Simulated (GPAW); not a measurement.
A run of GPAW 26.7.0 is set up as follows.

run.py

```python
from ase import Atoms
from ase.dft.bandgap import bandgap
from ase.io import write
from ase.units import GPa
from gpaw import GPAW, PW

atoms = Atoms(['Te', 'Te', 'Si'],
              cell=[[3.8004703723, 0.0, 0.0],
                    [-1.9002351861, 3.2913038887, 0.0],
                    [0.0, 0.0, 7.0790864]],
              scaled_positions=[[0.6666666667, 0.3333333333, 0.2265916],
                                [0.3333333333, 0.6666666667, 0.7734084],
                                [0.0, 0.0, 0.0]],
              pbc=True)

calc = GPAW(mode=PW(600),
            xc='PBE',
            kpts={'size': (8, 8, 4), 'gamma': True},
            occupations={'name': 'methfessel-paxton', 'order': 0, 'width': 0.02},
            nbands=17,
            convergence={'density': 1e-05, 'energy': 1e-05},
            maxiter=150,
            txt='gpaw.txt')
atoms.calc = calc
energy = atoms.get_potential_energy()
forces = atoms.get_forces()
stress = atoms.get_stress()
calc.write('gs.gpw')
write('result.traj', atoms)
print(f'Energy: {energy:.6f} eV')
print('Forces (eV/A):')
print(forces.round(4))
print('Stress (GPa):', (stress / GPa).round(3))
print('Fermi level:', round(calc.get_fermi_level(), 4), 'eV')
print(f'Gap: {bandgap(calc)[0]:.4f} eV, direct: {bandgap(calc, direct=True)[0]:.4f} eV')
```

Potentials or basis: GPAW PAW data sets (gpaw-data 1.2.1), pw.

Launch:

```console
$ OMP_NUM_THREADS=1 python run.py
```

**Question.** Estimate the band gap on the k mesh.

**Answer.** None (metal or under the smearing width).

**Question.** What does it give for the pressure?

**Answer.** 0.4 GPa.

**Question.** Estimate the largest force.

**Answer.** 0.214 eV/Å.

Forces on the atoms (eV/Å):
```
Te   0.000  0.000  0.214
Te   0.000  0.000 -0.214
Si   0.000  0.000  0.000
```

Caveat: this functional lacks dispersion, which binds the layers, so the pressure and a relaxed spacing across them are unreliable. The run has no spin-orbit coupling, so splittings on Te are missing.

Cost: the PBE single point behind this (3 atoms in its input) took 21 s of wall time on one thread of Intel Xeon Platinum 8488C (Sapphire Rapids). The host was shared with other jobs, which can slow a run.
